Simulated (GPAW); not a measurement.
The system is TiNb.

```xyz
2
Lattice="1.6410 -2.3180 0.0000 1.6410 2.3180 0.0000 0.0000 0.0000 4.6459" Properties=species:S:1:pos:R:3 pbc="T T T"
Nb    0.0000    0.0000    0.0000
Ti    1.6410    0.0000    2.3230
```

The cell comes from a database or a generator and needn't be the stable form of this composition.

* Program: GPAW 26.7.0
* Task: relaxation of cell and atoms
* Functional: PBEsol
* Dispersion: D3
* Potentials or basis: PAW data sets generated in the run's folder for this functional
* Cutoff: 600 eV
* Basis: pw
* k mesh: 7 × 7 × 4
* Occupations: fermi-dirac, width 0.05 eV
* Spin: no spin polarisation

At the start: pressure -10.9 GPa; volume 17.67 Å³/atom.

Q: How do energy, volume and symmetry change on relaxing?

A: Over 11 steps the energy falls by 53.5 meV/atom and the volume is 16.20 Å³/atom (-8.3 %); space group Cmmm (No. 65, to 0.05 Å).

Step by step:
| step | energy change (eV) | largest force (eV/Å) | pressure (GPa) | volume (Å³) |
| --- | --- | --- | --- | --- |
| 1 | 0.0000 | 0.0000 | -10.88 | 35.35 |
| 2 | -0.0510 | 0.0000 | -8.02 | 34.45 |
| 3 | -0.0993 | 0.0000 | 0.56 | 32.25 |
| 4 | -0.0999 | 0.0000 | 0.03 | 32.37 |
| 5 | -0.1004 | 0.0000 | -0.15 | 32.42 |
| 6 | -0.1038 | 0.0000 | -1.26 | 32.68 |
| 7 | -0.1053 | 0.0000 | -1.24 | 32.68 |
| 8 | -0.1067 | 0.0000 | -0.07 | 32.42 |
| 9 | -0.1066 | 0.0000 | 0.03 | 32.39 |
| 10 | -0.1067 | 0.0000 | 0.03 | 32.39 |
| 11 | -0.1070 | 0.0000 | 0.00 | 32.40 |

Final structure:
```cif
data_structure
_symmetry_space_group_name_H-M 'P 1'
_symmetry_Int_Tables_number 1
_cell_length_a 2.7402
_cell_length_b 2.7402
_cell_length_c 4.6153
_cell_angle_alpha 90.000
_cell_angle_beta 90.000
_cell_angle_gamma 110.798
_cell_volume 32.40
loop_
_atom_site_label
_atom_site_type_symbol
_atom_site_fract_x
_atom_site_fract_y
_atom_site_fract_z
_atom_site_occupancy
Nb1 Nb 0.00000 0.00000 0.00000 1
Ti1 Ti 0.50000 0.50000 0.50000 1
```

Caveat: the real-space grid changes only in steps as the cell moves; pairwise dispersion overbinds metals, which lowers pressure and volume.

The PBEsol+D3 cell relaxation behind this (2 atoms in its input) took 3 min of wall time on one thread of Arm Neoverse V2. The host was shared with other jobs.
